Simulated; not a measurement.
## Energy against total moment in FeClO

We look at FeClO: the coordinates of a database entry, unrelaxed (space group Pmmn), with 6 atoms per cell. Forces or pressure are large there, so the entry is far from the computed equilibrium and may be faulty or of a sample under other conditions, or the chosen U doesn't suit it. Source: COD entry 9009191; the sample's temperature and pressure aren't taken into account, and it need not be the stable phase.

```yaml
crystal:
  lattice:
    - [3.30000, 0.00000, 0.00000]
    - [0.00000, 3.75000, 0.00000]
    - [0.00000, 0.00000, 7.65000]
  atoms:
    - { symbol: Fe, position: [0.00000, 0.50000, 0.09700] }
    - { symbol: Fe, position: [0.50000, 0.00000, 0.90300] }
    - { symbol: O, position: [0.50000, 0.50000, 0.91700] }
    - { symbol: O, position: [0.00000, 0.00000, 0.08300] }
    - { symbol: Cl, position: [0.50000, 0.50000, 0.30500] }
    - { symbol: Cl, position: [0.00000, 0.00000, 0.69500] }
```

Site labels below count the atoms in this order, from 1.

Level of theory: DFT, PBE+U, PAW, plane waves, scalar-relativistic.

```
Hubbard term (Dudarev form) : U − J = 5.3 eV on Fe d, on Löwdin-orthonormalised all-electron atomic orbitals
Plane-wave cutoff           : 420 eV
k-point mesh                : 6×6×3 (Γ-centred)
Occupations                 : Gaussian smearing, 0.05 eV
Valence electrons           : 58
```

Moments by site are taken inside atomic spheres; the rest lies between them.

A static U favours moments and orbital order; the result depends on U and need not be the measured state.

For a metal this mesh leaves errors of several meV/atom.

Each run fixes N↑ − N↓ and starts with that moment spread in parallel over the Fe atoms; no search for lower states follows. F is the free energy per cell, and F(lowest) that of the lowest run, the runs with a free moment included. A row is the solution that its start led to, not a proven minimum at that M. The run at M = 0 starts without moments and gives the spin-unpolarised solution; a state with cancelling moments wasn't tried, and may lie lower. The program warns that the SCF threshold is loose for stress, so pressures can be off by 0.1 GPa or more.

The run at M = 6.00 μB took 7.9 s on 2 threads of x86-64 server CPU, with other jobs on the host, peak memory 0.61 GiB.

```tsv
fixed M (μB/cell)	F − F(lowest) (meV/cell)	moments of Fe1 Fe2 O3 O4 Cl5 Cl6 (μB)	absolute moment (μB)	pressure (GPa)
0.00	3670	0.00 0.00 0.00 0.00 0.00 0.00	0.00	-3.0
2.00	1625	1.08 1.08 -0.12 -0.12 -0.10 -0.10	3.15	-0.4
4.00	2099	2.11 2.11 -0.18 -0.18 -0.17 -0.17	5.70	4.4
6.00	349	2.87 2.87 -0.11 -0.11 -0.12 -0.12	7.13	10.7
8.00	664	3.32 3.32 0.12 0.12 0.08 0.08	8.14	12.7
10.00	0	3.78 3.78 0.39 0.39 0.22 0.22	10.00	17.1
```

The lowest fixed-moment run is the one at M = 10.00 μB (0 meV). With the constraint released: “parallel moments, free total moment [Fe1 4.00, Fe2 4.00 μB]” ends at 10.00 μB, 0 meV; “parallel moments scaled by 0.1, free total moment [Fe1 0.40, Fe2 0.40 μB]” ends at 2.00 μB, 1625 meV. No free run was started from opposed moments. At M = 2.00 μB the absolute moment far exceeds M, as opposite spins partly cancel within or between atoms, so the M = 0 row needn't join the others. The rows don't fall on one smooth curve: runs end on different branches of solutions, so neighbouring rows can't be interpolated.
